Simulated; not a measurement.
# Sensitivity of the gradients in CaF2 with yttrium replacing Ca to the input

This input was run with an electronic-structure code:

```yaml
crystal:
  lattice:
    - [0.0, 5.462, 5.462]
    - [5.462, 0.0, 5.462]
    - [5.462, 5.462, 0.0]
  atoms:
    - { symbol: "Y", position: [0.0113266515, 0.0113266515, -0.0113266515], spin: 1.0 }
    - { symbol: Ca, position: [-0.0018960325, -0.0018960325, 0.5018960325] }
    - { symbol: Ca, position: [0.003276653, 0.497247813, -0.003276653] }
    - { symbol: Ca, position: [0.003276653, 0.497247813, 0.502752187] }
    - { symbol: Ca, position: [0.497247813, 0.003276653, -0.003276653] }
    - { symbol: Ca, position: [0.497247813, 0.003276653, 0.502752187] }
    - { symbol: Ca, position: [0.4981039675, 0.4981039675, 0.0018960325] }
    - { symbol: Ca, position: [0.4985775597, 0.4985775597, 0.5014224403] }
    - { symbol: F, position: [0.1178039777, 0.1178039777, 0.141660194] }
    - { symbol: F, position: [0.1178039777, 0.1178039777, 0.6227318506] }
    - { symbol: F, position: [0.1232990827, 0.6351847605, 0.1207580784] }
    - { symbol: F, position: [0.1195689657, 0.6338743571, 0.6232783386] }
    - { symbol: F, position: [0.6351847605, 0.1232990827, 0.1207580784] }
    - { symbol: F, position: [0.6338743571, 0.1195689657, 0.6232783386] }
    - { symbol: F, position: [0.6271884166, 0.6271884166, 0.1230543967] }
    - { symbol: F, position: [0.6271884166, 0.6271884166, 0.6225687701] }
    - { symbol: F, position: [0.3767216614, 0.3767216614, 0.3661256429] }
    - { symbol: F, position: [0.3767216614, 0.3767216614, 0.8804310343] }
    - { symbol: F, position: [0.3774312299, 0.8769456033, 0.3728115834] }
    - { symbol: F, position: [0.3772681494, 0.858339806, 0.8821960223] }
    - { symbol: F, position: [0.8769456033, 0.3774312299, 0.3728115834] }
    - { symbol: F, position: [0.858339806, 0.3772681494, 0.8821960223] }
    - { symbol: F, position: [0.8792419216, 0.8792419216, 0.3648152395] }
    - { symbol: F, position: [0.8792419216, 0.8792419216, 0.8767009173] }
magnetization:
  spin_polarized: true
kpoints:
  mp_grid: { grid: [3, 3, 3] }
scf:
  occupations: { method: fermi_dirac, width: 0.01 }
hamiltonian:
  xc: pbe
  pseudopotentials: { kind: paw }
output:
  forces: true
  stress: true
  populations: true
  efg: { quadrupole_moments_barn: { Ca: -0.0408 }, contact_densities: true }
accuracy: low
basis:
  ecutwfc: "40.4 Ry"
```

It converged. Of its output the block on the nuclei alone is shown, without the SCF iterations, energies, forces and stress (one atom of each set):

```
--- PAW observables at the nuclei: V_zz in 10²¹ V/m², potentials from the cell's mean, atoms counted from 1 ---
  atom   1  Y  V_zz =    -4.550248   η = 0.0000   by run symmetry: allowed
            electrostatic potential = -5712.265170 V   contact ρ = 443882.879119 e/Å³   contact ρ_s (e/Å³): all electrons +0.210614, valence +0.223124
  atom   2  Ca V_zz =    -0.440288   η = 0.1570   by run symmetry: allowed   C_q = +0.4344 MHz
            electrostatic potential = -2214.795711 V   contact ρ = 41252.771956 e/Å³   contact ρ_s (e/Å³): all electrons +0.231331, valence +0.237209
  atom   3  Ca V_zz =    -0.895767   η = 0.4813   by run symmetry: allowed   C_q = +0.8837 MHz
            electrostatic potential = -2214.407607 V   contact ρ = 41252.228769 e/Å³   contact ρ_s (e/Å³): all electrons +0.135877, valence +0.167726
  atom   8  Ca V_zz =    -0.302873   η = 0.0000   by run symmetry: allowed   C_q = +0.2988 MHz
            electrostatic potential = -2214.390154 V   contact ρ = 41252.300006 e/Å³   contact ρ_s (e/Å³): all electrons +0.111110, valence +0.125231
  atom   9  F  V_zz =    -1.863991   η = 0.5212   by run symmetry: allowed
            electrostatic potential = -737.927492 V   contact ρ = 3126.602651 e/Å³   contact ρ_s (e/Å³): all electrons +0.222234, valence +0.259573
  atom  11  F  V_zz =    +1.394021   η = 0.8042   by run symmetry: allowed
            electrostatic potential = -738.156761 V   contact ρ = 3126.588691 e/Å³   contact ρ_s (e/Å³): all electrons +0.063672, valence +0.070084
  atom  12  F  V_zz =    -0.638830   η = 0.3552   by run symmetry: allowed
            electrostatic potential = -738.228242 V   contact ρ = 3126.568519 e/Å³   contact ρ_s (e/Å³): all electrons +0.173284, valence +0.193007
  atom  15  F  V_zz =    -0.471574   η = 0.6169   by run symmetry: allowed
            electrostatic potential = -738.423995 V   contact ρ = 3126.522946 e/Å³   contact ρ_s (e/Å³): all electrons +0.031486, valence +0.033379
```

Task: Can these gradients be trusted, and how do they compare with a run on standard settings?

Result: They agree with the standard run. Against the standard input the change is `accuracy`: not typed → low; `basis.ecutwfc`: not typed → 40.4 Ry. A site carries the number of its first atom; V_zz in 10²¹ V/m².

```tsv
site	atom	V_zz standard	η standard	V_zz here	η here
Y	1	-4.55	0.00	-4.55	0.00
Ca2	2	-0.44	0.15	-0.44	0.16
Ca3	3	-0.89	0.48	-0.90	0.48
Ca8	8	-0.30	0.00	-0.30	0.00
F9	9	-1.85	0.52	-1.86	0.52
F11	11	1.39	0.80	1.39	0.80
F12	12	-0.64	0.35	-0.64	0.36
F15	15	-0.47	0.61	-0.47	0.62
```

No V_zz moves by more than 0.01. In per cent, |V_zz| changes by 0 on Y, 0 on Ca, 0 to +1 on F (all sites that start above 0.5). In the changed run the accuracy preset is low, yet the gradients stay close to the reference.

On the reference run: The defect repeats with the cell of 24 atoms, so it feels its images: sites between two images don't show the values beside a lone defect, and zeros or small values of η there can come from the images' arrangement. The centre was started off its lattice site, so that it could distort. Without spin–orbit coupling (the program notes it for Y) the gradients can shift by some per cent, and by up to a factor of two, as the program warns. With a gap of 0.2 eV on this mesh, small gradients can still move by 0.1 × 10²¹ V/m² or more as the k-mesh gets denser. The run lost most of its start moments on Y; a state with other moments may lie lower.

Timing: of two timed runs behind this (inputs of 24 atoms), the shorter needed 3.6 min of wall time and the longer 8.1 min, on one thread of Arm Neoverse V2. Launch command: `dft run input.yaml --threads 1 --pin off --max-ram 3072MiB --backend cpu --events-out ev --progress --plain --runs-dir out`. The hosts were shared, so the times are rough. The program was a development build.
